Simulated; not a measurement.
**AlRu: vacancy hop by nudged elastic band**

The command:

```bash
dft run input.yaml --threads 4 --pin off --max-ram 8192MiB --backend cpu --events-out ev --progress --plain --runs-dir out
```

Input:

```yaml
crystal:
  lattice:
    - [6.060164, 0.0, 0.0]
    - [0.0, 6.060164, 0.0]
    - [0.0, 0.0, 6.060164]
  atoms:
    - { symbol: Ru, position: [0.24961694, 0.25110869, 0.24347201] }
    - { symbol: Al, position: [8.284e-05, 0.00122261, 0.00106701] }
    - { symbol: Ru, position: [0.2489901, 0.2492568, 0.74624973] }
    - { symbol: Al, position: [-0.00205679, -0.00364637, 0.49039908] }
    - { symbol: Ru, position: [0.24471287, 0.75139757, 0.2449899] }
    - { symbol: Al, position: [0.00238239, 0.50022428, -0.00336259] }
    - { symbol: Ru, position: [0.25241396, 0.74735837, 0.74964679] }
    - { symbol: Al, position: [-0.00502221, 0.50731583, 0.50211637] }
    - { symbol: Ru, position: [0.75224836, 0.25040224, 0.25044146] }
    - { symbol: Al, position: [0.49975461, 0.00173185, 0.00316933] }
    - { symbol: Ru, position: [0.75215378, 0.25270281, 0.74900797] }
    - { symbol: Al, position: [0.5003664, 0.0029986, 0.49722308] }
    - { symbol: Ru, position: [0.74704745, 0.75610589, 0.25011524] }
    - { symbol: Al, position: [0.50311283, 0.50158266, 0.00363172] }
    - { symbol: Ru, position: [0.75273402, 0.74487351, 0.74834954] }
kpoints:
  mp_grid: { grid: [2, 2, 2] }
magnetization:
  spin_polarized: false
scf:
  occupations: { method: fermi_dirac, width: 0.1 }
hamiltonian:
  pseudopotentials: { kind: paw }
  xc: pbesol
basis:
  ecutwfc: 420
neb:
  images: 5
  relax_end_points: true
  climbing: true
  f_tol: 0.05
  max_iterations: 40
  order_check: false
  final_atoms:
    - { symbol: Ru, position: [0.24961694, 0.25110869, 0.24347201] }
    - { symbol: Al, position: [8.284e-05, 0.00122261, 0.00106701] }
    - { symbol: Ru, position: [0.2489901, 0.2492568, 0.74624973] }
    - { symbol: Al, position: [-0.00205679, -0.00364637, 0.49039908] }
    - { symbol: Ru, position: [0.24471287, 0.75139757, 0.2449899] }
    - { symbol: Al, position: [0.00238239, 0.50022428, -0.00336259] }
    - { symbol: Ru, position: [0.25241396, 0.74735837, 0.74964679] }
    - { symbol: Al, position: [-0.49789988, 0.50163258, 0.50604742] }
    - { symbol: Ru, position: [0.75224836, 0.25040224, 0.25044146] }
    - { symbol: Al, position: [0.49975461, 0.00173185, 0.00316933] }
    - { symbol: Ru, position: [0.75215378, 0.25270281, 0.74900797] }
    - { symbol: Al, position: [0.5003664, 0.0029986, 0.49722308] }
    - { symbol: Ru, position: [0.74704745, 0.75610589, 0.25011524] }
    - { symbol: Al, position: [0.50311283, 0.50158266, 0.00363172] }
    - { symbol: Ru, position: [0.75273402, 0.74487351, 0.74834954] }
```

Origin of the cell: a database entry, scaled a little.

The cell is 2×2×2 cells of AlRu with one Al taken out; atom 8 (Al) hops into the empty site, 2.99 Å away before the end points are relaxed. All atoms were shaken by about 0.02 Å first.

Output (shortened):

```
SCF iter   1: F=—  HF=-50210.687167 eV  Δρ=1.14e-2  dr2=3.40e-1  defer=7
SCF iter   2: F=—  HF=-50210.627988 eV  Δρ=4.44e-3  dr2=5.41e-2  defer=8
SCF iter   3: F=—  HF=-50210.617461 eV  Δρ=7.94e-4  dr2=1.74e-3  defer=8
[… 2 lines left out …]
SCF iter   6: F=—  HF=-50210.617002 eV  Δρ=2.52e-5  dr2=2.85e-6  defer=8
SCF iter   7: F=—  HF=-50210.617002 eV  Δρ=6.63e-6  dr2=2.46e-7  defer=8
SCF iter   8: F=-50210.617002 eV  HF=-50210.617002 eV  Δρ=2.34e-6  dr2=3.04e-8
NEB iter   1: max|band force component| = 3.227e0 eV/Å  barrier→ = 4.1287 eV  barrier← = 4.1287 eV  Δτ_max = 0.1935 Å  (66 SCF iters)
NEB iter   2: max|band force component| = 2.186e-1 eV/Å  barrier→ = 2.3223 eV  barrier← = 2.3223 eV  CI = image 3  Δτ_max = 0.0178 Å  (43 SCF iters)
NEB iter   3: max|band force component| = 6.284e-2 eV/Å  barrier→ = 2.3175 eV  barrier← = 2.3175 eV  CI = image 3  Δτ_max = 0.0027 Å  (30 SCF iters)
NEB iter   4: max|band force component| = 1.020e-2 eV/Å  barrier→ = 2.3173 eV  barrier← = 2.3173 eV  CI = image 3  Δτ_max = 0.0000 Å  (30 SCF iters)
--- NEB band (7 images, 4 band iterations, 169 SCF iterations, 38 more in tests of the images' electronic states and relaxations of end points) ---
  forward barrier  = 2.317313 eV
  backward barrier = 2.317313 eV
  lagrangian_above_aufbau_ev (what the smearing adds, to first order; not taken off the barriers): saddle image -0.181210 eV, end points -0.156257 and -0.156230 eV
  climbing image's point = of an order that was not read
  energies are F+E_penalty+E_count in eV, relative to image 0
  image     s (Å)  Δ vs image 0  max|band force component| (eV/Å)
      0    0.0000      0.000000                                 —
      1    0.5316      0.483790                          9.204e-3
      2    1.0631      1.660694                          9.018e-3
  *   3    1.5945      2.317313                          1.020e-2
      4    2.1261      1.660450                          9.016e-3
      5    2.6577      0.483402                          9.212e-3
      6    3.1894     -0.000001                                 —
```

The converged band:

```
image  path over all atoms (Å)  ΔF (eV)   Al x     y  z (Å)
    0                     0.00    0.000   0.00  3.04   3.02
    1                     0.53    0.484  -0.45  3.04   3.02
    2                     1.06    1.661  -0.97  3.04   3.02
    3                     1.59    2.317  -1.51  3.03   3.02
    4                     2.13    1.660  -2.06  3.03   3.02
    5                     2.66    0.483  -2.58  3.03   3.02
    6                     3.19    0.000  -3.03  3.03   3.02
```

Relaxed start, forces in eV/Å:

```xyz
15
Lattice="6.060 0.000 0.000 0.000 6.060 0.000 0.000 0.000 6.060" Properties=species:S:1:pos:R:3:forces:R:3 pbc="T T T" image=0
Ru    1.525    1.532    1.517    0.000   -0.001   -0.002
Al    0.000    0.006   -0.009   -0.001   -0.001    0.000
Ru    1.526    1.532    4.524   -0.002    0.001    0.000
Al   -0.001    0.006    3.020    0.000    0.000    0.002
Ru    1.526    4.540    1.517   -0.002    0.000   -0.002
Al    0.000    3.036   -0.010   -0.001   -0.001    0.001
Ru    1.526    4.540    4.525    0.000    0.001    0.001
Al   -0.001    3.036    3.021    0.002   -0.001   -0.002
Ru    4.534    1.532    1.516   -0.001   -0.001    0.001
Al    3.029    0.006   -0.009    0.001   -0.001   -0.001
Ru    4.534    1.532    4.525    0.001    0.001    0.001
Al    3.030    0.006    3.020    0.000    0.000    0.000
Ru    4.534    4.540    1.516    0.000    0.001    0.000
Al    3.029    3.036   -0.010    0.000    0.000    0.001
Ru    4.533    4.540    4.525    0.002    0.000    0.000
```

Highest image (3), forces in eV/Å:

```xyz
15
Lattice="6.060 0.000 0.000 0.000 6.060 0.000 0.000 0.000 6.060" Properties=species:S:1:pos:R:3:forces:R:3 pbc="T T T" image=3
Ru    1.516    1.593    1.579    0.000    0.005    0.005
Al    0.200    0.005   -0.009   -0.010    0.000    0.000
Ru    1.516    1.593    4.463    0.000    0.005   -0.005
Al    0.004    0.005    3.021   -0.002    0.000    0.000
Ru    1.516    4.477    1.579    0.000   -0.005    0.005
Al    0.004    3.035   -0.009   -0.002    0.000    0.000
Ru    1.516    4.477    4.463    0.000   -0.005   -0.005
Al   -1.514    3.035    3.021    0.000    0.000    0.000
Ru    4.546    1.391    1.377    0.000    0.001    0.001
Al    2.832    0.005   -0.009    0.010    0.000    0.000
Ru    4.546    1.391    4.666    0.000    0.001   -0.001
Al    3.028    0.005    3.021    0.002    0.000    0.000
Ru    4.546    4.679    1.377    0.000   -0.001    0.001
Al    3.028    3.035   -0.009    0.002    0.000    0.000
Ru    4.546    4.679    4.666    0.000   -0.001   -0.001
```

Relaxed end, forces in eV/Å:

```xyz
15
Lattice="6.060 0.000 0.000 0.000 6.060 0.000 0.000 0.000 6.060" Properties=species:S:1:pos:R:3:forces:R:3 pbc="T T T" image=6
Ru    1.506    1.530    1.518    0.000    0.000    0.000
Al    0.003    0.004   -0.007   -0.001    0.000   -0.001
Ru    1.506    1.529    4.526    0.000    0.001    0.000
Al    0.002    0.003    3.022    0.000    0.002    0.001
Ru    1.506    4.538    1.518   -0.001    0.000    0.000
Al    0.002    3.034   -0.008    0.000    0.000    0.001
Ru    1.506    4.538    4.526    0.001    0.000    0.001
Al   -3.027    3.034    3.023   -0.001    0.000   -0.001
Ru    4.558    1.530    1.518    0.001   -0.001    0.000
Al    3.032    0.004   -0.008    0.000    0.000   -0.001
Ru    4.558    1.529    4.526    0.000    0.002    0.000
Al    3.032    0.004    3.022    0.000    0.000    0.001
Ru    4.558    4.538    1.518    0.001    0.000    0.000
Al    3.032    3.034   -0.008    0.000    0.001    0.001
Ru    4.558    4.538    4.527    0.000   -0.002   -0.001
```

Barrier of this path: 2.32 eV forwards, 2.32 eV backwards, after 4 band iterations.

Caveats: no moments, though an odd count or open d shells may carry them; the k mesh is coarse if the cell is a metal; a small cell with a neutral vacancy and no spin, whose shape can make like sites unlike; the cell is held at a rescaled volume, and strain moves barriers; the hop was drawn among near neighbours and need not be the easiest path; few images and a loose tolerance, and neither the top nor the ends were tested for their order.

Time: 53 s on 4 threads of Intel(R) Xeon(R) Platinum 8375C CPU @ 2.90GHz (Ice Lake), on a shared host, peak memory 1.2 GiB, from the program's own first density.
